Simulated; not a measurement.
Input and command of a calculation (plane waves; scalar-relativistic PAW potentials unless the input names others):

```yaml
crystal:
  lattice:
    - [3.8810974678, 0.0, 0.0]
    - [-1.9405487339, 3.3611290017, 0.0]
    - [0.0, 0.0, 6.3938253981]
  atoms:
    - { symbol: Ga, position: [0.6666666667, 0.3333333333, 0.4999503393] }
    - { symbol: Ga, position: [0.3333333333, 0.6666666667, 0.9999503393] }
    - { symbol: P, position: [0.7241429388, 0.3754088848, 0.8740496607] }
    - { symbol: P, position: [0.3333333333, 0.6666666667, 0.3740496607] }
basis:
  ecutwfc: 420
kpoints:
  mp_grid: { grid: [12, 12, 4] }
hamiltonian:
  xc: pbe
scf:
  occupations: { method: gaussian, width: 0.05 }
  mixing: { algorithm: broyden, beta: 0.95, ndim: 1, preconditioner: none }
  max_iter: 50
output:
  forces: true
  eigenvalues: true
  stress: true
```

```bash
dft run input.yaml --threads 2 --pin off --max-ram 5120MiB --backend cpu --events-out ev --progress --plain --runs-dir out
```

Abridged log:
```
Basis set: ecut = 420 eV, 1665 PW (Γ), exchange–correlation on 54×54×90 points (8 copies of the dense FFT grid, shifted against one another)
Bands: 22, of which v1, the nominal top of the filled ones, is band 18 counted from 1 (17 counted from 0)
Symmetry: 1 space group operations
k-points: 292 of 576 (time reversal used)
SCF iter   1: F=—  HF=-9078.871004 eV  |F-HF|=—  |Δ(HF+E_count)|=         —  Δρ=1.39e-3  dr2=2.30e-3  ethr=1.77e-3  ⟨swp⟩=6.2  Hψ=32551  notcnv=0
SCF iter   2: F=—  HF=-9078.869655 eV  |F-HF|=—  |Δ(HF+E_count)|=   1.35e-3  Δρ=1.99e-3  dr2=4.03e-3  ethr=6.40e-6  ⟨swp⟩=3.0  Hψ=16442  notcnv=0  κ⁻¹=1.0e0(r=1)
SCF iter   3: F=—  HF=-9078.867628 eV  |F-HF|=—  |Δ(HF+E_count)|=   2.03e-3  Δρ=1.80e-4  dr2=5.66e-5  ethr=6.40e-6  ⟨swp⟩=2.0  Hψ=12772  notcnv=0  κ⁻¹=1.0e0(r=1)
SCF iter   4: F=—  HF=-9078.867651 eV  |F-HF|=—  |Δ(HF+E_count)|=   2.30e-5  Δρ=2.74e-4  dr2=1.74e-4  ethr=1.57e-7  ⟨swp⟩=2.6  Hψ=12047  notcnv=0  κ⁻¹=1.0e0(r=1)
SCF iter   5: F=—  HF=-9078.867605 eV  |F-HF|=—  |Δ(HF+E_count)|=   4.58e-5  Δρ=1.42e-4  dr2=1.73e-5  ethr=1.57e-7  ⟨swp⟩=2.1  Hψ=11310  notcnv=0  κ⁻¹=1.0e0(r=1)
SCF iter   6: F=—  HF=-9078.867623 eV  |F-HF|=—  |Δ(HF+E_count)|=   1.80e-5  Δρ=2.24e-4  dr2=3.45e-5  ethr=4.82e-8  ⟨swp⟩=2.3  Hψ=11861  notcnv=0  κ⁻¹=1.0e0(r=1)
SCF iter   7: F=—  HF=-9078.867596 eV  |F-HF|=—  |Δ(HF+E_count)|=   2.72e-5  Δρ=4.91e-5  dr2=1.01e-5  ethr=4.82e-8  ⟨swp⟩=2.0  Hψ=11768  notcnv=0  κ⁻¹=1.0e0(r=1)
SCF iter   8: F=—  HF=-9078.867606 eV  |F-HF|=—  |Δ(HF+E_count)|=   9.78e-6  Δρ=1.14e-4  dr2=4.27e-5  ethr=2.81e-8  ⟨swp⟩=2.7  Hψ=12203  notcnv=0  κ⁻¹=1.0e0(r=1)
   ...
SCF iter  12: F=—  HF=-9078.867596 eV  |F-HF|=—  |Δ(HF+E_count)|=   1.50e-6  Δρ=5.62e-5  dr2=3.81e-6  ethr=5.17e-9  ⟨swp⟩=2.2  Hψ=11855  notcnv=0  κ⁻¹=1.0e0(r=1)
SCF iter  13: F=—  HF=-9078.867594 eV  |F-HF|=—  |Δ(HF+E_count)|=   1.80e-6  Δρ=1.97e-5  dr2=6.91e-7  ethr=5.17e-9  ⟨swp⟩=2.0  Hψ=11845  notcnv=0  κ⁻¹=1.0e0(r=1)
SCF iter  14: F=—  HF=-9078.867594 eV  |F-HF|=—  |Δ(HF+E_count)|=   7.38e-7  Δρ=3.06e-5  dr2=4.01e-6  ethr=1.92e-9  ⟨swp⟩=2.9  Hψ=12419  notcnv=0  κ⁻¹=1.0e0(r=1)
SCF iter  15: F=—  HF=-9078.867594 eV  |F-HF|=—  |Δ(HF+E_count)|=   8.81e-7  Δρ=1.54e-5  dr2=2.46e-7  ethr=1.92e-9  ⟨swp⟩=2.5  Hψ=12035  notcnv=0  κ⁻¹=1.0e0(r=1)
SCF iter  16: F=—  HF=-9078.867594 eV  |F-HF|=—  |Δ(HF+E_count)|=   2.01e-7  Δρ=2.38e-5  dr2=4.88e-7  ethr=6.83e-10  ⟨swp⟩=2.2  Hψ=11879  notcnv=0  κ⁻¹=1.0e0(r=1)
SCF iter  17: F=—  HF=-9078.867593 eV  |F-HF|=—  |Δ(HF+E_count)|=   3.10e-7  Δρ=6.15e-6  dr2=1.76e-7  ethr=6.83e-10  ⟨swp⟩=2.0  Hψ=11710  notcnv=0  κ⁻¹=1.0e0(r=1)
SCF iter  18: F=—  HF=-9078.867594 eV  |F-HF|=—  |Δ(HF+E_count)|=   1.52e-7  Δρ=1.47e-5  dr2=6.47e-7  ethr=2.78e-10  ⟨swp⟩=7.8  Hψ=32231  notcnv=0  κ⁻¹=1.0e0(r=1)
SCF iter  19: F=-9078.867593 eV  HF=-9078.867593 eV  |F-HF|=8.96e-8  |Δ(HF+E_count)|=   1.65e-7  Δρ=7.03e-6  dr2=4.80e-8  ethr=2.78e-10  ⟨swp⟩=3.7  Hψ=27315  notcnv=0
SCF 1 converged in 19 iterations: F = -9078.867593 eV  dr2 = 4.80e-8
SCF converged after 19 iterations
Stability not checked: this state was not tested for a lower state beside it, because the mixer in use, unlike msr1, does not test its closes by its own steps (another_mixer; see scf.mixing.algorithm and scf.lower_state_search)
Free energy (F): -9078.867593 eV
Harris-Foulkes:  -9078.867593 eV  (|F-HF|=8.96e-8)
Internal energy: -9078.867593 eV  (E = F + TS)
E sigma→0 (E₀):  -9078.867593 eV
Fermi energy:    7.552619 eV
--- Forces (eV/Å), atoms counted from 1 ---
  atom   1  Ga     0.10811489     0.09821463     0.04322768
  atom   2  Ga     1.71649060     1.26022574     0.32905448
  atom   3  P     -1.84815281    -1.37748837    -0.36653066
  atom   4  P      0.02353885     0.01904324    -0.00576269
--- Stress (GPa, compression-positive) ---
        3.000866       2.301565       1.877950
        2.301565      -0.847858       1.298078
        1.877950       1.298078       0.261834
  P = ⅓ Tr σ = 0.8049 GPa (8.049 kbar)
```

One setting here is unusual or wrong in general: mixing far too strong (scf.mixing: not typed → {"algorithm": "broyden", "beta": 0.95, "ndim": 1, "preconditioner": "none"}). For this cell it did little harm to the result: the run converged in 19 SCF iterations (reference: 7) with an energy at zero smearing within 0.01 meV/atom of the reference's, pressure 0.80 GPa, largest force 2.334 eV/Å, gap on the mesh 1.12 eV. A reference run from the same start on usual settings converged with pressure 0.80 GPa, largest force 2.334 eV/Å, gap on the mesh 1.12 eV.

Time: 88 s on 2 threads of Intel(R) Xeon(R) Processor @ 2.50GHz (Skylake/Cascade Lake) (shared host), peak memory 0.68 GiB.